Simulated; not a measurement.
From Ca3SnO to Sr3SnO

The calculation used an electronic-structure code, DFT PBE, scalar-relativistic, plane waves, PAW. Settings: cutoff 420 eV, Γ-centred meshes spaced at most about 0.3 Å⁻¹, and about 0.25 Å⁻¹ or finer for metals (2π included), Gaussian smearing. No spin polarisation.

The zero of energy is the elements' standard structures at the same level (O₂ as a molecule); no fitted shifts are applied. The references include grey tin.

Ca3SnO in the antiperovskite type (Pm-3m (No. 221); COD) has a = 4.844 Å, 22.73 Å³/atom, shortest distance 2.42 Å (Ca–O), formation energy -1.62 eV/atom, no gap on its mesh:

```cif
data_structure
_symmetry_space_group_name_H-M 'Pm-3m'
_symmetry_Int_Tables_number 221
_cell_length_a 4.8436
_cell_length_b 4.8436
_cell_length_c 4.8436
_cell_angle_alpha 90.000
_cell_angle_beta 90.000
_cell_angle_gamma 90.000
_cell_volume 113.64
loop_
_atom_site_label
_atom_site_type_symbol
_atom_site_symmetry_multiplicity
_atom_site_Wyckoff_symbol
_atom_site_fract_x
_atom_site_fract_y
_atom_site_fract_z
_atom_site_occupancy
Ca1 Ca 3 c 0.50000 0.00000 0.50000 1
Sn1 Sn 1 a 0.00000 0.00000 0.00000 1
O1 O 1 b 0.50000 0.50000 0.50000 1
```

Question: The element Sr takes the place of Ca, and the cell is relaxed in the same type. What changes?

Answer: Sr3SnO (COD) has a = 5.173 Å, 27.69 Å³/atom, shortest distance 2.59 Å (Sr–O), formation energy -1.51 eV/atom, no gap on its mesh. The volume per atom changes by +21.8 % and the formation energy by +0.12 eV/atom (from unrounded values). The covalent radius goes from 1.76 Å (Ca) to 1.95 Å (Sr), a change of +0.19 Å, and the nearest contact of that site goes from 2.42 Å (Ca–O) to 2.59 Å (Sr–O); the electronegativity goes from 1.00 to 0.95.

```cif
data_structure
_symmetry_space_group_name_H-M 'Pm-3m'
_symmetry_Int_Tables_number 221
_cell_length_a 5.1734
_cell_length_b 5.1734
_cell_length_c 5.1734
_cell_angle_alpha 90.000
_cell_angle_beta 90.000
_cell_angle_gamma 90.000
_cell_volume 138.46
loop_
_atom_site_label
_atom_site_type_symbol
_atom_site_symmetry_multiplicity
_atom_site_Wyckoff_symbol
_atom_site_fract_x
_atom_site_fract_y
_atom_site_fract_z
_atom_site_occupancy
Sr1 Sr 3 c 0.50000 0.00000 0.50000 1
Sn1 Sn 1 a 0.00000 0.00000 0.00000 1
O1 O 1 b 0.50000 0.50000 0.50000 1
```

A negative formation energy doesn't yet make a cell stable against other compositions.
